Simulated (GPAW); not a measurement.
# NbRu (Pm-3m) in GPAW: notebook

Runs on NbRu. Level: PBE. Tasks: optical spectrum.

All numbers are computed with GPAW 26.7.0; they aren't measurements. Logs are shortened: lines on timing, memory, paths and dates and some standing lists are left out, and cuts for length are marked. The log counts tension as positive stress, the text compression.

## 1. The structure

Symmetry: Pm-3m, No. 221, cubic system. The conventional cell has a = 3.141 Å, b = 3.141 Å, c = 3.141 Å, α = 90.00°, β = 90.00°, γ = 90.00°. Around Ru (site symmetry m-3m) lie 8 Nb at 2.72 Å. Around Nb (site symmetry m-3m) lie 8 Ru at 2.72 Å.

## 2. Optical spectrum, PBE

run.py

```python
from ase.dft.bandgap import bandgap
from ase.io import read, write
from gpaw import GPAW, PW
from gpaw.response.df import DielectricFunction

atoms = read('POSCAR')

calc = GPAW(mode=PW(500),
            xc='PBE',
            kpts={'size': (7, 7, 7), 'gamma': True},
            occupations={'name': 'fermi-dirac', 'width': 0.05},
            nbands=28,
            convergence={'density': 1e-06},
            maxiter=150,
            txt='gpaw.txt')
atoms.calc = calc
energy = atoms.get_potential_energy()
calc.write('gs.gpw')
write('result.traj', atoms)
print(f'Energy: {energy:.6f} eV')
print('Fermi level:', round(calc.get_fermi_level(), 4), 'eV')
print(f'Gap: {bandgap(calc)[0]:.4f} eV, direct: {bandgap(calc, direct=True)[0]:.4f} eV')

dense = calc.fixed_density(kpts={'size': (21, 21, 21), 'gamma': True},
                           nbands=41, convergence={'bands': 35, 'eigenstates': 1e-7},
                           update_fermi_level=True, txt='dense.txt')
dense.write('dense.gpw', mode='all')

df = DielectricFunction('dense.gpw', frequencies={'type': 'nonlinear', 'domega0': 0.05, 'omega2': 10},
                        eta=0.1, ecut=50, nbands=35, rate='eta', txt='df.txt')
for direction in ['x']:
    df.get_dielectric_function(xc='RPA', direction=direction, filename=f'df_{direction}.csv')
```

POSCAR

```
NbRu
1.0
    3.1409676979      0.0000000000      0.0000000000
    0.0000000000      3.1409676979      0.0000000000
    0.0000000000      0.0000000000      3.1409676979
Ru Nb
1 1
Direct
    0.5000000000      0.5000000000      0.5000000000
    0.0000000000      0.0000000000      0.0000000000
```

Potentials or basis: GPAW PAW data sets (gpaw-data 1.2.1), pw.

The run is started by

```bash
> OMP_NUM_THREADS=1 python run.py
```

gpaw.txt:

```text
__  _  _
 | _ |_)|_||  |
 |__||  | ||/\| - 26.7.0

Input parameters:
  mode=PW(ecut=500.0),
  convergence={'density': 1e-06},
  kpts=MonkhorstPack(size=(7, 7, 7), gamma=True),
  maxiter=150,
  nbands=28,
  occupations=Occupations(name='fermi-dirac', width=0.05),
  xc=XC(name='PBE')

Diagonalizing LCAO Hamiltonian
Converting LCAO to pw mode
   .-------.
  /|       |
 * |       |
 | |  Ru   |
 | .-------.
 |/       /
 Nb------*

Atoms  # Å, Bohr magnetons
|   | symbol |        x |        y |        z |    initial magnetic moments |
|---|--------|----------|----------|----------|-----------------------------|
| 0 |     Ru | 1.570484 | 1.570484 | 1.570484 | ( 0.0000,  0.0000,  0.0000) |
| 1 |     Nb | 0.000000 | 0.000000 | 0.000000 | ( 0.0000,  0.0000,  0.0000) |

Unit cell  # Å
| periodic |        x |        y |        z |  lengths |    angles |
|----------|----------|----------|----------|----------|-----------|
|      yes | 3.140968 | 0.000000 | 0.000000 | 3.140968 | 90.000000 |
|      yes | 0.000000 | 3.140968 | 0.000000 | 3.140968 | 90.000000 |
|      yes | 0.000000 | 0.000000 | 3.140968 | 3.140968 | 90.000000 |

Number of symmetries: 48
Symmetry operations  # r_c * U_cc + t_c -> r_c
|    | kind |            matrix            |
|----|------|------------------------------|
|  0 |  E   |  1, 0, 0,  0, 1, 0,  0, 0, 1 |
|  1 |  σ   |  1, 0, 0,  0, 1, 0,  0, 0,-1 |
|  2 |  σ   |  1, 0, 0,  0, 0, 1,  0, 1, 0 |
|  3 |  C4  |  1, 0, 0,  0, 0, 1,  0,-1, 0 |
|  4 |  C4  |  1, 0, 0,  0, 0,-1,  0, 1, 0 |
|  5 |  σ   |  1, 0, 0,  0, 0,-1,  0,-1, 0 |
|  6 |  σ   |  1, 0, 0,  0,-1, 0,  0, 0, 1 |
|  7 |  C2  |  1, 0, 0,  0,-1, 0,  0, 0,-1 |
|  8 |  σ   |  0, 1, 0,  1, 0, 0,  0, 0, 1 |
|  9 |  C2  |  0, 1, 0,  1, 0, 0,  0, 0,-1 |
| 10 |  C3  |  0, 1, 0,  0, 0, 1,  1, 0, 0 |
| 11 |  S6  |  0, 1, 0,  0, 0, 1, -1, 0, 0 |
| 12 |  S6  |  0, 1, 0,  0, 0,-1,  1, 0, 0 |
| 13 |  C3  |  0, 1, 0,  0, 0,-1, -1, 0, 0 |
| 14 |  C4  |  0, 1, 0, -1, 0, 0,  0, 0, 1 |
| 15 |  S4  |  0, 1, 0, -1, 0, 0,  0, 0,-1 |
| 16 |  C3  |  0, 0, 1,  1, 0, 0,  0, 1, 0 |
| 17 |  S6  |  0, 0, 1,  1, 0, 0,  0,-1, 0 |
| 18 |  σ   |  0, 0, 1,  0, 1, 0,  1, 0, 0 |
| 19 |  C4  |  0, 0, 1,  0, 1, 0, -1, 0, 0 |
| 20 |  C2  |  0, 0, 1,  0,-1, 0,  1, 0, 0 |
| 21 |  S4  |  0, 0, 1,  0,-1, 0, -1, 0, 0 |
| 22 |  S6  |  0, 0, 1, -1, 0, 0,  0, 1, 0 |
| 23 |  C3  |  0, 0, 1, -1, 0, 0,  0,-1, 0 |
| 24 |  S6  |  0, 0,-1,  1, 0, 0,  0, 1, 0 |
| 25 |  C3  |  0, 0,-1,  1, 0, 0,  0,-1, 0 |
| 26 |  C4  |  0, 0,-1,  0, 1, 0,  1, 0, 0 |
| 27 |  σ   |  0, 0,-1,  0, 1, 0, -1, 0, 0 |
| 28 |  S4  |  0, 0,-1,  0,-1, 0,  1, 0, 0 |
| 29 |  C2  |  0, 0,-1,  0,-1, 0, -1, 0, 0 |
| 30 |  C3  |  0, 0,-1, -1, 0, 0,  0, 1, 0 |
| 31 |  S6  |  0, 0,-1, -1, 0, 0,  0,-1, 0 |
| 32 |  C4  |  0,-1, 0,  1, 0, 0,  0, 0, 1 |
| 33 |  S4  |  0,-1, 0,  1, 0, 0,  0, 0,-1 |
| 34 |  S6  |  0,-1, 0,  0, 0, 1,  1, 0, 0 |
| 35 |  C3  |  0,-1, 0,  0, 0, 1, -1, 0, 0 |
| 36 |  C3  |  0,-1, 0,  0, 0,-1,  1, 0, 0 |
| 37 |  S6  |  0,-1, 0,  0, 0,-1, -1, 0, 0 |
| 38 |  σ   |  0,-1, 0, -1, 0, 0,  0, 0, 1 |
| 39 |  C2  |  0,-1, 0, -1, 0, 0,  0, 0,-1 |
| 40 |  σ   | -1, 0, 0,  0, 1, 0,  0, 0, 1 |
| 41 |  C2  | -1, 0, 0,  0, 1, 0,  0, 0,-1 |
| 42 |  C2  | -1, 0, 0,  0, 0, 1,  0, 1, 0 |
| 43 |  S4  | -1, 0, 0,  0, 0, 1,  0,-1, 0 |
| 44 |  S4  | -1, 0, 0,  0, 0,-1,  0, 1, 0 |
| 45 |  C2  | -1, 0, 0,  0, 0,-1,  0,-1, 0 |
| 46 |  C2  | -1, 0, 0,  0,-1, 0,  0, 0, 1 |
| 47 |  i   | -1, 0, 0,  0,-1, 0,  0, 0,-1 |

BZ-sampling:
  Number of BZ points: 343
  Number of IBZ points: 20

  Monkhorst-Pack size: [7, 7, 7]
  Monkhorst-Pack shift: [0, 0, 0]

K-points  # in reciprocal-cell coordinates
|     |                                coordinates |     weight |
|-----|--------------------------------------------|------------|
|   0 | (  0.00000000,   0.00000000,   0.00000000) | 0.00291545 |
|   1 | (  0.14285714,   0.00000000,   0.00000000) | 0.01749271 |
|   2 | (  0.14285714,   0.14285714,   0.00000000) | 0.03498542 |
|   3 | (  0.14285714,   0.14285714,   0.14285714) | 0.02332362 |
|   4 | (  0.28571429,   0.00000000,   0.00000000) | 0.01749271 |
|   5 | (  0.28571429,   0.14285714,   0.00000000) | 0.06997085 |
|   6 | (  0.28571429,   0.14285714,   0.14285714) | 0.06997085 |
|   7 | (  0.28571429,   0.28571429,   0.00000000) | 0.03498542 |
|   8 | (  0.28571429,   0.28571429,   0.14285714) | 0.06997085 |
|   9 | (  0.28571429,   0.28571429,   0.28571429) | 0.02332362 |
| ... |                                            |            |
|  19 | (  0.42857143,   0.42857143,   0.42857143) | 0.02332362 |

Plane wave coefficients: 808
Cutoff: 500.0 eV

Spin-components: 1 (collinear spins)
Bands:           28
Projectors:      12
Spin-degeneracy: 2
Datatype:        complex128

Parallelization:
  kpt:    1
  domain: 1
  band:   1

Density:
  Valence electrons: 29.0
  Components: 1
  Grid points: [18 18 18]
  Charge: 0.0  # |e|

Potential:
  Grid points: [18 18 18]

species:
  Ru:
    name:    Ruthenium
    Z:       44.0
    valence: 16
    core:    28
    charge:  0.0  # [|e|]
    compensation charges:
      type: gauss
      rc: 0.39  # [Å]
      lmax: 2
    cutoffs:
      filter: 2.16  # [Å]
      core: 1.30  # [Å]
    projectors
    | kind |    occ | energy [eV] | rcut [Å] |
    |------|--------|-------------|----------|
    |   4s |  2.000 |     -76.316 |    1.281 |
    |   5s |  1.000 |      -4.236 |    1.281 |
    |   4p |  6.000 |     -46.423 |    1.286 |
    |   5p |  0.000 |      -0.913 |    1.286 |
    |   4d |  7.000 |      -5.203 |    1.254 |
    |    d |        |      22.008 |    1.254 |

    Using partial waves for Ru as LCAO basis

  Nb:
    name:    Niobium
    Z:       41.0
    valence: 13
    core:    28
    charge:  0.0  # [|e|]
    compensation charges:
      type: gauss
      rc: 0.40  # [Å]
      lmax: 2
    cutoffs:
      filter: 2.35  # [Å]
      core: 1.51  # [Å]
    projectors
    | kind |    occ | energy [eV] | rcut [Å] |
    |------|--------|-------------|----------|
    |   4s |  2.000 |     -58.361 |    1.323 |
    |   5s |  1.000 |      -3.980 |    1.323 |
    |   4p |  6.000 |     -34.526 |    1.323 |
    |   5p |  0.000 |      -1.111 |    1.323 |
    |   4d |  4.000 |      -3.041 |    1.244 |
    |    d |        |      24.171 |    1.244 |

    Using partial waves for Nb as LCAO basis

Reference energy: -227151.272772  # eV

eigensolver:
  PPCG
  Converge bands: occupied
  niter=2

density mixing:
  MSR1-Mixer
  Pratt-step length: 0.05
  Maximum mixing coefficient: 0.75
  Old densities: 10
  SVD Regularization: 0.005
  Good broyden scale: 1.0
  Trust region scale: 1.0
  Backstep threshold: 4.0
  History deletion threshold: 6.0
  Fourier metric: weight=20.0, sigma=0.015

occupation numbers:
  Fermi-Dirac:
    width: 0.0500  # eV

poisson solver:
  ecut: 4000.0  # eV

xc functional:
  name: PBE with 2 nearest neighbor stencil

convergence criteria:
- Maximum integral of absolute [dens]ity change: 1e-06 electrons / valence electron
- Maximum [total energy] change in last 3 cyles: 0.0005 eV / valence electron
- Maximum integral of absolute [eigenst]ate change: 4e-08 eV^2 / valence electron
maximum number of iterations: 150

SCF iterations
|iter     | |      energy | eigst |  dens |
|---------|-|-------------|-------|-------|
|iter:   1| |  -21.580892 | +0.10 |       |
|iter:   2| |  -21.324929 | -2.61 | -1.05 |
|iter:   3| |  -20.313938 | -1.56 | -1.09 |
|iter:   4| |  -20.716107 | -2.05 | -1.45 |
|iter:   5| |  -20.159007 | -2.51 | -1.24 |
|iter:   6| |  -20.158718 | -4.08 | -2.12 |
|iter:   7| |  -20.158528c| -4.29 | -2.42 |
|iter:   8| |  -20.158567c| -6.15 | -3.37 |
|iter:   9| |  -20.158572c| -7.09 | -3.98 |
|iter:  10| |  -20.158575c| -7.81c| -4.65 |
|iter:  11| |  -20.158575c| -8.62c| -5.58 |
|iter:  12| |  -20.158575c| -9.40c| -5.94 |
|iter:  13| |  -20.158575c|-10.04c| -6.66c|

Converged in 13 steps
Energy contributions relative to reference atoms: (reference = -227151.272772)

Energy contributions:
  Kinetic:           0.614210
  Coulomb:          -8.499893
  Zero:             -0.260012
  External:          0.000000
  Xc:              -12.003003
  Entropy:          -0.019755
  Spinorbit:         0.000000
  ----------------------------
  Free energy:     -20.168453
  Extrapolated:    -20.158575

dipole moment: (-11.503770, -11.503770, -11.503770)  # |e|*Ang

Fermi level: 13.326
Eigenvalues  # (at kpt = [0.000, 0.000, 0.000])
| band index |      eig [eV] | occ [0-2] |
|------------|---------------|-----------|
|          0 |       -59.804 |     2.000 |
|        ... |               |           |
|          6 |       -18.111 |     2.000 |
|          7 |       -18.111 |     2.000 |
|          8 |         5.693 |     2.000 |
|          9 |         7.426 |     2.000 |
|         10 |         7.426 |     2.000 |
|         11 |        10.977 |     2.000 |
[... 8 lines left out ...]
|         20 |        22.002 |     0.000 |
|         21 |        22.002 |     0.000 |
|        ... |               |           |
|         27 |        32.916 |     0.000 |

No gap
No difference between direct/indirect transitions
# Writing to gs.gpw (mode='')
```

Wall time 4.5 min (1 thread of Arm Neoverse V1, shared host); peak memory 0.52 GiB.

Results:

- Free energy: -20.1685 eV
- Band gap on the k mesh: none (metal or under the smearing width)

Dielectric function (mean over the directions given):
```
energy (eV)  real part  imaginary part
       0.41    -111.28          203.18
       0.77     -46.48           52.40
       1.26      -7.18           27.80
       1.77       5.26           22.52
       2.30       5.82           32.18
       2.79      -2.17           24.21
       3.17      -2.58           19.40
       3.69      -2.71           19.54
       4.16      -7.29           16.60
       4.65      -4.80           15.29
       5.16      -7.92           12.87
       5.68      -9.51            9.46
       6.07      -7.63            6.16
       6.55      -5.87            5.43
       7.04      -6.18            3.96
       7.55      -4.95            2.50
       8.07      -3.49            1.72
       8.43      -2.75            1.55
       8.89      -2.21            1.68
       9.47      -1.60            1.21
       9.96      -0.90            0.99
      10.46      -0.19            1.47
      10.88      -0.19            1.72
      11.31       0.08            1.81
      11.85       0.05            2.03
      12.30      -0.10            2.17
      12.77      -0.08            2.27
      13.36      -0.24            1.95
      13.72      -0.37            1.94
      14.22      -0.34            1.82
      14.73      -0.33            1.74
      15.26      -0.29            1.77
      15.80      -0.20            1.58
      16.36      -0.07            1.64
      16.78      -0.33            1.74
      17.36      -0.32            1.31
      17.96      -0.23            1.56
      18.58      -0.65            1.47
      19.22      -0.66            0.93
      19.87      -0.37            0.75
```

Caveat: the intraband term hangs on this k mesh; the long-wavelength limit can be off by several per cent where d states take part; independent-particle spectra lack excitons.

## 3. Optical spectrum, PBE

This run uses another cell than the first one, of 16.14 Å³/atom, 1.042 times its volume.

run.py is that of step 2.

POSCAR

```
NbRu
1.0
    3.1840000000      0.0000000000      0.0000000000
    0.0000000000      3.1840000000      0.0000000000
    0.0000000000      0.0000000000      3.1840000000
Ru Nb
1 1
Direct
    0.5000000000      0.5000000000      0.5000000000
    0.0000000000      0.0000000000      0.0000000000
```

Potentials or basis: GPAW PAW data sets (gpaw-data 1.2.1), pw.

The run is started by

```bash
> OMP_NUM_THREADS=1 python run.py
```

gpaw.txt:

```text
__  _  _
 | _ |_)|_||  |
 |__||  | ||/\| - 26.7.0

Input parameters:
  mode=PW(ecut=500.0),
  convergence={'density': 1e-06},
  kpts=MonkhorstPack(size=(7, 7, 7), gamma=True),
  maxiter=150,
  nbands=28,
  occupations=Occupations(name='fermi-dirac', width=0.05),
  xc=XC(name='PBE')

Diagonalizing LCAO Hamiltonian
Converting LCAO to pw mode
   .-------.
  /|       |
 * |       |
 | |  Ru   |
 | .-------.
 |/       /
 Nb------*

Atoms  # Å, Bohr magnetons
|   | symbol |        x |        y |        z |    initial magnetic moments |
|---|--------|----------|----------|----------|-----------------------------|
| 0 |     Ru | 1.592000 | 1.592000 | 1.592000 | ( 0.0000,  0.0000,  0.0000) |
| 1 |     Nb | 0.000000 | 0.000000 | 0.000000 | ( 0.0000,  0.0000,  0.0000) |

Unit cell  # Å
[... 190 lines left out ...]

SCF iterations
|iter     | |      energy | eigst |  dens |
|---------|-|-------------|-------|-------|
|iter:   1| |  -21.646877 | +0.08 |       |
|iter:   2| |  -21.379924 | -2.59 | -1.04 |
|iter:   3| |  -20.223483 | -1.51 | -1.08 |
|iter:   4| |  -20.718899 | -2.19 | -1.61 |
|iter:   5| |  -20.170224 | -2.55 | -1.24 |
|iter:   6| |  -20.171258 | -3.95 | -2.10 |
|iter:   7| |  -20.169913c| -4.52 | -2.41 |
|iter:   8| |  -20.169948c| -6.15 | -3.38 |
|iter:   9| |  -20.169957c| -6.97 | -3.92 |
|iter:  10| |  -20.169958c| -8.23c| -4.89 |
|iter:  11| |  -20.169958c| -8.70c| -5.53 |
|iter:  12| |  -20.169959c| -9.64c| -6.22c|

Converged in 12 steps
Energy contributions relative to reference atoms: (reference = -227151.272772)

Energy contributions:
  Kinetic:          -6.465455
  Coulomb:          -2.830870
  Zero:             -0.236819
  External:          0.000000
  Xc:              -10.625935
  Entropy:          -0.021758
  Spinorbit:         0.000000
  ----------------------------
  Free energy:     -20.180837
  Extrapolated:    -20.169959

dipole moment: (-11.666513, -11.666513, -11.666513)  # |e|*Ang

Fermi level: 12.643
Eigenvalues  # (at kpt = [0.000, 0.000, 0.000])
| band index |      eig [eV] | occ [0-2] |
|------------|---------------|-----------|
|          0 |       -60.415 |     2.000 |
|        ... |               |           |
|          6 |       -18.857 |     2.000 |
|          7 |       -18.857 |     2.000 |
|          8 |         5.178 |     2.000 |
|          9 |         7.071 |     2.000 |
|         10 |         7.071 |     2.000 |
|         11 |        10.418 |     2.000 |
[... 8 lines left out ...]
|         20 |        21.034 |     0.000 |
|         21 |        21.034 |     0.000 |
|        ... |               |           |
|         27 |        31.575 |     0.000 |

No gap
No difference between direct/indirect transitions
# Writing to gs.gpw (mode='')
```

df.txt:

```text
NonLinearFrequencyDescriptor(from 0.000 to 107.066 eV, 395 points)
NonLinearFrequencyDescriptor(from 0.000 to 107.066 eV, 395 points)

Calculating chi0 body with:
    Ground state adapter containing:
    Number of spins: 1
    Number of kpoints: 9261
    Number of irreducible kpoints: 286
    Number of completely occupied states: 12
    Number of partially occupied states: 17

    Linear response parametrization:
[... 44 lines left out ...]
    Number of spins: 1
    Number of kpoints: 9261
    Number of irreducible kpoints: 286
    Number of completely occupied states: 12
    Number of partially occupied states: 17

Symmetries of q_c:
    Direct symmetries (Uq -> q): 48
    Indirect symmetries (TUq -> q): 0
In total 48 allowed symmetries.

Integral kind: intraband
Plasma frequency:
[[5.47-0.j 0.  +0.j 0.  +0.j]
 [0.  +0.j 5.47-0.j 0.  +0.j]
 [0.  +0.j 0.  +0.j 5.47-0.j]]

Finished calculating chi0
```

Wall time 4.3 min (1 thread of Arm Neoverse V1, shared host); peak memory 0.52 GiB.

What came out:

```yaml
Free_energy: -20.1808 eV
Band_gap_on_the_k_mesh: none (metal or under the smearing width)
```

Dielectric function (mean over the directions given):
```
energy (eV)  real part  imaginary part
       0.41    -114.51          195.99
       1.04     -14.77           33.70
       1.66       4.67           22.09
       2.30       1.87           32.14
       2.91      -3.49           21.32
       3.56      -2.36           20.10
       4.16      -4.71           14.48
       4.79      -8.09           15.08
       5.53      -9.44            8.18
       6.15      -6.19            5.41
       6.79      -6.04            4.04
       7.38      -4.63            2.28
       8.07      -2.81            1.62
       8.71      -2.11            1.57
       9.27      -1.43            1.24
      10.06      -0.21            1.60
      10.67      -0.13            1.84
      11.31      -0.07            2.04
      11.96      -0.15            2.01
      12.53      -0.45            2.14
      13.24      -0.41            1.90
      13.85      -0.35            1.83
      14.61      -0.28            1.74
      15.26      -0.17            1.46
      15.94      -0.03            1.52
      16.64      -0.46            1.51
      17.36      -0.07            1.31
      18.12      -0.54            1.48
      18.90      -0.56            0.83
      19.87      -0.29            0.65
```

Caveat: the intraband term hangs on this k mesh; the long-wavelength limit can be off by several per cent where d states take part; independent-particle spectra lack excitons.

(Part 1 of 2 ends here.)
